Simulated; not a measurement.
# Al$_{2}$Ru: a vibration from a frozen displacement

These are results of an electronic-structure code, DFT r2SCAN, scalar-relativistic, plane waves, PAW, not measurements. Cutoff 500 eV, Γ-centred 10×10×10 k-points, Gaussian smearing of 0.03 eV. No spin polarisation. Energies are free energies at this smearing, counted from the undisturbed cell; pressure is positive in compression.

Reference structure (relaxed at this level; it needn't be the usual structure):

```
Al Ru
1.0
     0.00000    3.98951    4.39145
     2.35336    0.00000    4.39145
     2.35336    3.98951    0.00000
Al Ru
4 2
Direct
  0.07905 0.42095 0.07905
  0.42095 0.07905 0.42095
  0.17095 0.82905 0.17095
  0.82905 0.17095 0.82905
  0.75000 0.75000 0.75000
  0.50000 0.50000 0.50000
```

Atom 5 (Ru) is moved by x along the Cartesian unit vector (0.000, 0.000, 1.000); the cell and all other atoms stay fixed. The cell's volume is 82.46 Å³; the moved atoms weigh 101.070 u together and the others 208.996 u.

```csv
x (Å),ΔE (meV/cell),total force on the moved atoms along the move (eV/Å),pressure (GPa)
-0.1000,83.74,1.6811,0.4528
-0.0500,20.88,0.8359,0.1044
0.0000,0.00,0.0000,-0.0116
0.0750,47.03,-1.2568,0.2493
```

Task: What frequency belongs to this motion?

Result: The force constant is k = −dF/dx = 16.734 eV/Å², from the parabola through x = -0.0500, 0 and 0.0750. In every cell the moved atoms swing against the rest, so the mass is μ = m₁m₂/(m₁ + m₂) = 68.125 u, and ν̃ = 521.5 cm⁻¹ × √(|k|/μ) = 258 cm⁻¹. The pattern needn't be a normal mode: ν̃² is then a weighted mean of the squared nonzero frequencies at the zone centre of this cell, taken without macroscopic field, so it lies between the lowest and the highest of them.

Task: How far does the harmonic law reach?

Result: At x = -0.100 Å, kx²/2 = 83.67 meV against the computed 83.74 meV (+0.1 %): the well is still close to harmonic there.

Timing: 4 of the runs behind this (r2SCAN single point; inputs of 6 atoms) took 2.3 to 6.5 min of wall time each, on one thread of Arm Neoverse N1. Launch command: `dft run input.yaml --threads 1 --pin off --max-ram 2560MiB --backend cpu --events-out ev --progress --plain --runs-dir out`. The hosts were shared with other jobs. The program was a development build.
